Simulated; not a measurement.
Write the native input for the program that does the following.

| Item | Value |
| --- | --- |
| Task | single point |
| Functional | revPBE |
| Potentials or basis | all-electron LAPW, scalar-relativistic |
| Cutoff | 238 eV (chosen from the basis error) |
| Basis error allowed | 0.001 eV/atom |
| k mesh | 7 × 10 × 10 |
| Occupations | gaussian, width 0.05 eV |
| Spin | no spin polarisation |

TiSi:

```
Ti Si
1.0
     3.79895    0.00000    0.00000
     0.00000    1.80670    2.13948
     0.00000   -1.80670    2.13948
Ti Si
1 1
Direct
  0.00000 0.04484 0.04484
  0.50000 0.55666 0.55666
```

The cell comes from a database or a generator and needn't be the stable form of this composition.

These files were run (other wordings do the same):

input.yaml

```yaml
crystal:
  lattice:
    - [3.798949, 0.0, 0.0]
    - [0.0, 1.806697, 2.139481]
    - [0.0, -1.806697, 2.139481]
  atoms:
    - { symbol: Ti, position: [0.0, 0.044836, 0.044836] }
    - { symbol: Si, position: [0.5, 0.556664, 0.556664] }
kpoints:
  mp_grid: { grid: [7, 10, 10] }
scf:
  occupations: { method: gaussian, width: 0.05 }
hamiltonian:
  xc: revpbe
  pseudopotentials: { kind: all_electron, lapw: { basis_error: 0.001 } }
output:
  forces: true
  stress: true
  eigenvalues: true
```

Potentials or basis: all-electron LAPW, scalar-relativistic.

Command:

```sh
$ dft run input.yaml --threads 1 --pin off --max-ram 3072MiB --backend cpu --events-out ev --progress --plain --runs-dir out
```

Results of the run:

| Property | Result |
| --- | --- |
| Pressure | 2.0 GPa |
| Largest force | 0.049 eV/Å |
| Band gap on the k mesh | none (metal or under the smearing width) |

Run time: 23 s on 1 thread of Arm Neoverse V2 (shared host), peak memory 0.34 GiB.
